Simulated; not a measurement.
YRh:

```
Rh Y
1.0
     3.40700    0.00000    0.00000
     0.00000    3.40700    0.00000
     0.00000    0.00000    3.40700
Rh Y
1 1
Direct
  0.00000 0.00000 0.00000
  0.50000 0.50000 0.50000
```

```yaml
Program: an electronic-structure code
Task: relaxation of cell and atoms
Functional: BLYP
Potentials_or_basis: all-electron LAPW, scalar-relativistic
Basis_error_allowed: 0.001 eV/atom
k_mesh: 8 × 8 × 8
Occupations: fermi-dirac, width 0.05 eV
Spin: no spin polarisation
```

At the start: volume 19.77 Å³/atom.

**Question.** Where does the relaxation end?

**Answer.** Over 4 steps the energy falls by 32.3 meV/atom and the volume is 21.17 Å³/atom (+7.1 %); space group Pm-3m (No. 221, to 0.05 Å).

The path:
```csv
step,energy change (eV),largest force (eV/Å),volume (Å³)
1,0.0000,0.0000,39.55
2,-0.0645,0.0000,42.47
3,-0.0647,0.0000,42.34
4,-0.0647,0.0000,42.34
```

Final structure:
```xyz
2
Lattice="3.4855 0.0000 0.0000 0.0000 3.4855 0.0000 0.0000 0.0000 3.4855" Properties=species:S:1:pos:R:3 pbc="T T T"
Rh    0.0000    0.0000    0.0000
Y     1.7428    1.7428    1.7428
```

Timing: the BLYP cell relaxation behind this (2 atoms in its input) took 45 s of wall time on one thread of Arm Neoverse V1, with a peak memory of 0.32 GiB. The host was shared, so the time is rough. The program was a development build.
